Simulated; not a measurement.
Crystal: CuS.

```
Cu S
1.0
     0.00000    2.43990    2.43990
     2.43990    0.00000    2.43990
     2.43990    2.43990    0.00000
Cu S
1 1
Direct
  0.00000 0.00000 0.00000
  0.50000 0.50000 0.50000
```

Measurements of this composition are mostly on another form, of space group No. 194.

```yaml
Program: an electronic-structure code
Task: relaxation of cell and atoms
Functional: revPBE
Potentials_or_basis: all-electron LAPW, scalar-relativistic
Basis_error_allowed: 0.001 eV/atom
k_mesh: 9 × 9 × 9
Occupations: fermi-dirac, width 0.05 eV
Spin: no spin polarisation
```

At the start: volume 14.53 Å³/atom.

Problem. How do energy, volume and symmetry change on relaxing?

Solution. Over 5 steps the energy falls by 4.2 meV/atom and the volume is 14.97 Å³/atom (+3.1 %); space group Fm-3m (No. 225, to 0.05 Å).

The path:
```csv
step,energy change (eV),largest force (eV/Å),volume (Å³)
1,0.0000,0.0000,29.05
2,-0.0067,0.0000,29.54
3,-0.0084,0.0000,29.92
4,-0.0084,0.0000,29.94
5,-0.0084,0.0000,29.94
```

Final structure:
```
CELL_PARAMETERS angstrom
0.00000 2.46448 2.46448
2.46448 0.00000 2.46448
2.46448 2.46448 0.00000
ATOMIC_POSITIONS crystal
Cu 0.00000 0.00000 0.00000
S 0.50000 0.50000 0.50000
```

Caveat: the run has no spin polarisation.

The revPBE cell relaxation behind this (2 atoms in its input) took 23 s on one thread of Arm Neoverse V2, with a peak memory of 0.3 GiB. The command was `dft run input.yaml --threads 1 --pin off --max-ram 3072MiB --backend cpu --events-out ev --progress --plain --runs-dir out`. The host was shared with other jobs. The program was a development build.
